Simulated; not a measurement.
**A vibration from a frozen displacement in HfOs**

The calculation used DFT PBEsol, scalar-relativistic, plane waves, PAW. Cutoff 420 eV, Γ-centred 14×14×14 k-points, Gaussian smearing of 0.15 eV. Spin–orbit coupling is left out, which matters for the heavy elements here. No spin polarisation. Energies are free energies at this smearing, counted from the undisturbed cell; pressure is positive in compression.

Reference structure (as given, not relaxed at this level; it stands at -3.2 GPa, and it needn't be the usual structure):

```
Hf Os
1.0
     3.23900    0.00000    0.00000
     0.00000    3.23900    0.00000
     0.00000    0.00000    3.23900
Hf Os
1 1
Direct
  0.00000 0.00000 0.00000
  0.50000 0.50000 0.50000
```

Every Hf atom is moved by x along the Cartesian unit vector (0.707, -0.707, 0.000); the cell and all other atoms stay fixed. The cell's volume is 33.98 Å³; the moved atoms weigh 178.490 u together and the others 190.230 u. Some rows repeat others by symmetry and weren't run.

| x (Å) | ΔE (meV/cell) | total force on the moved atoms along the move (eV/Å) | pressure (GPa) |
| --- | --- | --- | --- |
| -0.1000 | 39.24 | 0.7898 | -2.4512 |
| -0.0875 | 30.00 | 0.6891 | -2.6313 |
| -0.0750 | 22.01 | 0.5892 | -2.7870 |
| -0.0625 | 15.26 | 0.4899 | -2.9185 |
| -0.0500 | 9.76 | 0.3910 | -3.0257 |
| -0.0375 | 5.49 | 0.2929 | -3.1088 |
| -0.0250 | 2.44 | 0.1950 | -3.1683 |
| -0.0125 | 0.61 | 0.0974 | -3.2038 |
| 0.0000 | 0.00 | 0.0000 | -3.2157 |
| 0.0125 | 0.61 | -0.0974 | -3.2038 |
| 0.0250 | 2.44 | -0.1950 | -3.1683 |
| 0.0375 | 5.49 | -0.2929 | -3.1088 |
| 0.0500 | 9.76 | -0.3910 | -3.0257 |
| 0.0625 | 15.26 | -0.4899 | -2.9185 |
| 0.0750 | 22.01 | -0.5892 | -2.7870 |
| 0.0875 | 30.00 | -0.6891 | -2.6313 |
| 0.1000 | 39.24 | -0.7898 | -2.4512 |

Task: What frequency belongs to this motion?

Result: The force constant is k = −dF/dx = 7.795 eV/Å², from the parabola through x = -0.0125, 0 and 0.0125. In every cell the moved atoms swing against the rest, so the mass is μ = m₁m₂/(m₁ + m₂) = 92.087 u, and ν̃ = 521.5 cm⁻¹ × √(|k|/μ) = 152 cm⁻¹, at this cell's pressure of -3.2 GPa. To first order in x, and within 1 %, the force on every atom lies along the move and, within each of the two groups, in proportion to the atom's mass, so this is itself a mode at the zone centre of this cell.

Task: How far does the harmonic law reach?

Result: At x = -0.100 Å, kx²/2 = 38.98 meV against the computed 39.24 meV (+0.7 %): the well is still close to harmonic there.

Task: The pressure changes with x². What does that say about the frequency under compression?

Result: With E = k(V)x²/2, k ∝ V^(−2γ) and x scaling with the cell as V^(1/3), P − P0 = −∂E/∂V = (2γ − 2/3) ΔE/V. At x = 0.0250 Å, V(P − P0) = 33.98 × 0.04741 / 160.2 eV = 10.05 meV and ΔE = 2.44 meV, so γ = 1/3 + V(P − P0)/(2ΔE) = 2.40. This is the Grüneisen parameter of the motion under uniform scaling of the cell: shrinking the cell evenly by 1 % in volume raises the frequency by about 2.40 %.

In a metal these slopes depend on the k mesh and the smearing.

Cost: 9 of the runs behind this (PBEsol single point; inputs of 2 atoms) took 4.8 to 59 s of wall time each (median 38 s), on one thread of Arm Neoverse V2. Launch command: `dft run input.yaml --threads 1 --pin off --max-ram 2560MiB --backend cpu --events-out ev --progress --plain --runs-dir out`. The hosts were shared, so the times are rough. The program was a development build.
